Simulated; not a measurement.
SmMg2Bi2, 5 atoms in the cell. Symmetry: P-3m1, No. 164, trigonal system. Conventional cell: a = 4.870 Å, b = 4.870 Å, c = 7.406 Å, α = 90.00°, β = 90.00°, γ = 120.00°. Around Bi (site symmetry 3m) lie 4 Mg at 2.94 to 2.98 Å and 3 Sm at 3.33 Å. Sm (site symmetry -3m) has 6 Bi at 3.33 Å as nearest neighbours. Mg (site symmetry 3m) is surrounded by 4 Bi at 2.94 to 2.98 Å. The cell is a database's computed one.

- Program: an electronic-structure code
- Task: relaxation of cell and atoms
- Functional: PBE
- Potentials or basis: built-in PAW
- Cutoff: 420 eV (not typed: the program's choice for these potentials)
- k mesh: 6 × 6 × 4
- Occupations: fermi-dirac, width 0.05 eV
- Spin: collinear spin, ferromagnetic start
- Starting moments: [0.0, 0.0, 5.0, 0.0, 0.0] μB
- Target pressure: 10 GPa
- Target pressure (GPa): 10

Potentials or basis: built-in PAW.

Command:

```console
$ dft run input.yaml --threads 2 --pin off --max-ram 5632MiB --backend cpu --events-out ev --progress --plain --runs-dir out
```

Hardware: 2 threads of Intel(R) Xeon(R) Platinum 8259CL CPU @ 2.50GHz (Skylake/Cascade Lake), on a shared host.

Q: Estimate the wall time of this run.

A: It took 3 min on 2 threads of Intel(R) Xeon(R) Platinum 8259CL CPU @ 2.50GHz (Skylake/Cascade Lake), with other jobs on the host, peak memory 1 GiB. Counts: scf iterations 139, plane waves 2575, k points 24, bands 43, ion steps 6.
